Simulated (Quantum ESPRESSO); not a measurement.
**InRh under changes of volume**

One of the cells (16.323 Å³/atom); the others are scaled copies at fixed shape and fractional positions:

```xyz
2
Lattice="3.1960 0.0000 0.0000 0.0000 3.1960 0.0000 0.0000 0.0000 3.1960" Properties=species:S:1:pos:R:3 pbc="T T T"
In    1.5980    1.5980    1.5980
Rh    0.0000    0.0000    0.0000
```

* Program: Quantum ESPRESSO 7.5
* Functional: LDA
* Potentials or basis: GBRV 1.5 LDA
* Cutoff: 762 eV
* Density cutoff: 6095 eV
* k mesh: 8 × 8 × 8
* Occupations: fermi-dirac, width 0.05 eV
* Spin: no spin polarisation

| volume (Å³/atom) | energy over the lowest point (meV/atom) | pressure (GPa) |
| --- | --- | --- |
| 15.343 | 6.39 | 5.1 |
| 15.670 | 0.00 | 0.8 |
| 15.996 | ? | ? |
| 16.323 | 11.19 | -6.4 |
| 16.649 | 26.88 | -9.3 |
| 16.976 | 48.15 | -11.9 |
| 17.302 | 74.38 | -14.2 |

Question: What does the run at 15.996 Å³/atom give?

Answer: Energy over the lowest point 1.92 meV/atom; pressure -3.0 GPa.

Worked out: A Birch-Murnaghan fit of order 3 (a polynomial in V^(-2/3)) to the other rows has its minimum at 15.75 Å³/atom with B0 = V·E''(V) = 190 GPa and B' = 5.3. It gives 1.94 meV/atom at 15.996 Å³/atom, against the run's 1.92, and -dE/dV = -2.8 GPa, against -3.0.

Energies are extrapolated to zero smearing.

Cost: 7 timed runs behind this (LDA single point; inputs of 2 atoms) took 21 to 25 s of wall time each (median 24 s), on 2 MPI ranks of Arm Neoverse N1. Launch command: `OMP_NUM_THREADS=1 mpirun -n 2 pw.x -nk 2 -in pw.in > pw.out`. The hosts were shared, so the times are rough.
